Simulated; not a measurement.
## What DFT gives for YCuO2

```
CELL_PARAMETERS angstrom
1.78833 3.09748 0.00000
-1.78833 3.09748 0.00000
0.00000 0.00000 11.52535
ATOMIC_POSITIONS crystal
Y 0.00000 0.00000 0.00000
Y 0.00000 0.00000 0.50000
O 0.33330 0.33340 0.09050
O 0.66660 0.66670 0.59050
O 0.33330 0.33340 0.40950
O 0.66670 0.66670 0.90950
Cu 0.33330 0.33340 0.25000
Cu 0.66660 0.66670 0.75000
```

Level: r2SCAN, no spin polarisation; 500 eV; 8×8×3 Γ-centred mesh; fermi-dirac occupations (width 0.1 eV); the program, fixed geometry.

**Electronic structure.** The gap is 2.84 eV, indirect (the least direct gap found is 2.97 eV).
**Stress.** The pressure is -5.1 GPa (compression positive), so with the atoms held at these fractions the cell would first shrink. The principal stresses -6.9, -4.3, -4.3 GPa differ, so its shape would change too.
**Forces.** The largest is on O3 (and as large on other atoms): 0.08 eV/Å, components (0.00, 0.00, 0.08). It makes 0° with the line to a nearest neighbour, Cu7 at 1.84 Å, pointing towards it.
**Charges.** Bader charges in e: Y +2.24, Cu +0.54, O -1.39. In the mean Y gives up most and O takes most.

Origin: a database entry at a rescaled volume.

Timing: the run behind this (8 atoms in its input) took 71 s on one thread (processor not recorded). The program was a development build.
